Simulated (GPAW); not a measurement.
ScF3:

```
CELL_PARAMETERS angstrom
4.01245 0.00000 0.00000
0.00000 4.01245 0.00000
0.00000 0.00000 4.01245
ATOMIC_POSITIONS crystal
Sc 0.00000 0.00000 0.00000
F 0.00000 0.00000 0.50000
F 0.00000 0.50000 0.00000
F 0.50000 0.00000 0.00000
```

```yaml
Program: GPAW 26.7.0
Task: relaxation of cell and atoms
Functional: RPBE
Dispersion: D3(BJ)
Potentials_or_basis: the program's PAW data sets (release 1.2.1) made for this functional
Cutoff: 800 eV
Basis: pw
k_mesh: 7 × 7 × 7
Occupations: fermi-dirac, width 0.05 eV
Spin: no spin polarisation
```

At the start: pressure 1.7 GPa; volume 16.15 Å³/atom.

How do energy, volume and symmetry change on relaxing?

Over 3 steps the energy falls by 4.1 meV/atom and the volume is 16.43 Å³/atom (+1.8 %); space group Pm-3m (No. 221, to 0.05 Å).

The path:
```
step  energy change (eV)  largest force (eV/Å)  pressure (GPa)  volume (Å³)
   1              0.0000                0.0000            1.74        64.60
   2             -0.0024                0.0000            1.55        64.72
   3             -0.0164                0.0000            0.03        65.73
```

Final structure:
```
Sc F
1.0
     4.03578    0.00000    0.00000
     0.00000    4.03578    0.00000
     0.00000    0.00000    4.03578
Sc F
1 3
Direct
  0.00000 0.00000 0.00000
  0.00000 0.00000 0.50000
  0.00000 0.50000 0.00000
  0.50000 0.00000 0.00000
```

Caveat: the real-space grid changes only in steps as the cell moves.

The RPBE+D3(BJ) cell relaxation behind this (4 atoms in its input) took 81 s (wall time) on one thread of Arm Neoverse V2. The host was shared with other jobs, which can slow a run.
